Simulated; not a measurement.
Write the native input for the program that does the following.

```
Task                                : band structure
Functional                          : BLYP
Potentials or basis                 : built-in PAW
Cutoff                              : 420 eV (not typed: the program's choice for these potentials)
k mesh                              : 6 × 6 × 6
Occupations                         : fermi-dirac, width 0.05 eV
Spin                                : collinear spin, ferromagnetic start
Starting moments                    : [1.0, 1.0, 1.0, 1.0, 1.0, 1.0, 1.0, 1.0, 1.0, 0.0, 0.0, 0.0] μB
Path                                : [["G", "L", "B1"], ["B", "Z", "G", "X"], ["Q", "F", "P1", "Z"], ["L", "P"]]
Points for each segment of the path : 10
```

Crystal: CaNi3.

```xyz
12
Lattice="2.4886 1.4368 7.9971 -2.4886 1.4368 7.9971 0.0000 -2.8736 7.9971" Properties=species:S:1:pos:R:3 pbc="T T T"
Ni    0.0000    0.0000   11.9956
Ni    0.0000    0.0000    7.9779
Ni    0.0000    0.0000   16.0133
Ni    1.2382   -0.7149    9.9408
Ni    0.0000    1.4297    9.9408
Ni   -1.2382   -0.7149    9.9408
Ni   -1.2382    0.7149   14.0504
Ni    0.0000   -1.4297   14.0504
Ni    1.2382    0.7149   14.0504
Ca    0.0000    0.0000    0.0000
Ca    0.0000    0.0000    3.3661
Ca    0.0000    0.0000   20.6251
```

The cell is a database's computed one.

The input as run:

input.yaml

```yaml
crystal:
  lattice:
    - [2.4885700697, 1.4367765996, 7.997061]
    - [-2.4885700697, 1.4367765996, 7.997061]
    - [0.0, -2.8735531992, 7.997061]
  atoms:
    - { symbol: Ni, position: [0.5, 0.5, 0.5], spin: 1.0 }
    - { symbol: Ni, position: [0.33253333, 0.33253333, 0.33253333], spin: 1.0 }
    - { symbol: Ni, position: [0.66746667, 0.66746667, 0.66746667], spin: 1.0 }
    - { symbol: Ni, position: [0.5801995, 0.082655, 0.5801995], spin: 1.0 }
    - { symbol: Ni, position: [0.5801995, 0.5801995, 0.082655], spin: 1.0 }
    - { symbol: Ni, position: [0.082655, 0.5801995, 0.5801995], spin: 1.0 }
    - { symbol: Ni, position: [0.4198005, 0.917345, 0.4198005], spin: 1.0 }
    - { symbol: Ni, position: [0.4198005, 0.4198005, 0.917345], spin: 1.0 }
    - { symbol: Ni, position: [0.917345, 0.4198005, 0.4198005], spin: 1.0 }
    - { symbol: Ca, position: [0.0, 0.0, 0.0] }
    - { symbol: Ca, position: [0.14030533, 0.14030533, 0.14030533] }
    - { symbol: Ca, position: [0.85969467, 0.85969467, 0.85969467] }
hamiltonian:
  xc: blyp
  pseudopotentials: { kind: paw }
magnetization:
  spin_polarized: true
kpoints:
  mp_grid: { grid: [6, 6, 6] }
  band_path:
    path:
      - [[0.0, 0.0, 0.0], [0.5, 0.0, 0.0], [0.5, 0.1881858812, -0.1881858812]]
      - [[0.8118141188, 0.5, 0.1881858812], [0.5, 0.5, 0.5], [0.0, 0.0, 0.0], [0.3440929406, 0.0, -0.3440929406]]
      - [[0.6559070594, 0.3440929406, 0.0], [0.5, 0.5, 0.0], [0.6559070594, 0.6559070594, 0.1881858812], [0.5, 0.5, 0.5]]
      - [[0.5, 0.0, 0.0], [0.8118141188, 0.3440929406, 0.3440929406]]
    npoints: 10
scf:
  occupations: { method: fermi_dirac, width: 0.05 }
  n_extra_bands: 30
output:
  forces: true
  stress: true
  eigenvalues: true
  fatbands: true
```

Potentials or basis: built-in PAW.

Command:

```console
$ dft run input.yaml --threads 4 --pin off --max-ram 11264MiB --backend cpu --events-out ev --progress --plain --runs-dir out
```

It gave:

| Item | Value |
| --- | --- |
| Pressure | 7.5 GPa |
| Largest force | 0.117 eV/Å |
| Band gap on the k mesh | none (metal or under the smearing width) |
| Net moment | 2.16 μB per cell |
| Absolute moment | 2.82 μB per cell |
| Site moments | Ni +0.16, +0.33, +0.28; Ca -0.02 μB |

Caveat: the PAW data sets come from PBE, with cores solved anew for the run's functional, which leaves a small shift of forces and pressure.

Run time: 2.8 min on 4 threads of Intel(R) Xeon(R) Processor @ 2.50GHz (Skylake/Cascade Lake), on a shared host, peak memory 2 GiB.
